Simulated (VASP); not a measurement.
Wanted: the native input for a VASP 6.6.1 run.

| Quantity | Value |
| --- | --- |
| Task | relaxation of cell and atoms |
| Functional | LDA |
| Potentials or basis | VASP PAW LDA potentials, release 64 (Pd, Ti_sv) |
| Cutoff | 600 eV |
| k mesh | 8 × 8 × 8 |
| Occupations | fermi-dirac, width 0.05 eV |
| Spin | no spin polarisation |
| Ladder | gaps |
| Further INCAR settings | ALGO = Fast; EDIFF = 1e-07; IBRION = 2; EDIFFG = -0.01; NSW = 40; ISIF = 3 |

The structure of TiPd lies in POSCAR:

```
TiPd
1.0
    3.1800000000      0.0000000000      0.0000000000
    0.0000000000      3.1800000000      0.0000000000
    0.0000000000      0.0000000000      3.1800000000
Pd Ti
1 1
Direct
    0.0000000000      0.0000000000      0.0000000000
    0.5000000000      0.5000000000      0.5000000000
```

One way to write it, as run:

INCAR

```
PREC = Accurate ; ENCUT = 600
EDIFF = 1E-7 ; ISMEAR = -1
SIGMA = 0.05 ; LREAL = False
LASPH = True ; NELM = 60
ALGO = Fast ; ISIF = 3
LWAVE = False ; LCHARG = False
IBRION = 2 ; NSW = 40
EDIFFG = -0.01
```

KPOINTS

```
Automatic mesh
0
Gamma
  8 8 8
```

Potentials or basis: VASP PAW LDA potentials, release 64 (Pd, Ti_sv).

Command:

```bash
$ cat potpaw_LDA.64/Pd/POTCAR potpaw_LDA.64/Ti_sv/POTCAR > POTCAR
$ mpirun -np 1 vasp_std > vasp.out
```

It gave:

The relaxed volume is 14.96 Å³/atom, the relaxed cell is a = 3.105 Å, b = 3.105 Å, c = 3.105 Å, α = 90.00°, β = 90.00°, γ = 90.00° and the space group after relaxing (to 0.05 Å) is Pm-3m (No. 221). The energy gained by relaxing is 42.0 meV/atom, the ionic steps are 4 and the pressure after relaxing is 0.0 GPa. The band gap on the k mesh is none (metal or under the smearing width).

Run time: 72 s on 1 thread of Intel(R) Xeon(R) 6975P-C (Granite Rapids), with other jobs on the host, peak memory 0.17 GiB.
